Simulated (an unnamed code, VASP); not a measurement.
N in VASP and in the unnamed code

```
CELL_PARAMETERS angstrom
4.09478 0.00000 0.00000
0.00000 4.09478 0.00000
0.00000 0.00000 5.32248
ATOMIC_POSITIONS crystal
N 0.90487 0.90487 0.00000
N 0.59513 0.40487 0.50000
N 0.09513 0.09513 0.00000
N 0.40487 0.59513 0.50000
```

Alike in both runs: task relaxation of cell and atoms; functional PBE; k mesh 6 × 6 × 4; occupations gaussian, width 0.02 eV; no spin polarisation.

|  | VASP | unnamed code |
| --- | --- | --- |
| version | VASP 6.6.1 | unnamed code |
| potentials or method | VASP PAW PBE potentials, release 64 (N) | scalar-relativistic, plane waves, PAW |
| plane-wave cutoff (eV) | 600 | 420 |
| valence electrons in the cell | 20 | 20 |

|  | VASP | unnamed code | unnamed code less VASP |
| --- | --- | --- | --- |
| gap on the k mesh at the Fermi level, each at its own relaxed structure (eV) | 7.09 | 7.41 | +0.323 |
| relaxed volume (Å³/atom) | 25.99 | 28.85 | +2.863 |
| relaxed cell length with the largest relative difference (Å) | 4.284 | 4.462 | +0.1785 |
| energy change over the relaxation (meV/atom) | -8 | -9 | -1.0 |

One of these differences is far larger than is usual between the two programs; its cause wasn't traced.

Caveats: the standard files for N, O and F lose accuracy on very short bonds; the volume moved by over 15 % (VASP). A k mesh can miss the band edges.

Time and hardware:

- unnamed code: 16 s of wall time on 2 threads of an Arm Neoverse V2, started by `dft run input.yaml --threads 2 --pin off --max-ram 5120MiB --backend cpu --events-out ev --progress --plain --runs-dir out`.

Each time is that of a single run on a host shared with other jobs, which can slow it. The unnamed code's time covers its whole relaxation, of 17 steps. The unnamed code was a development build.
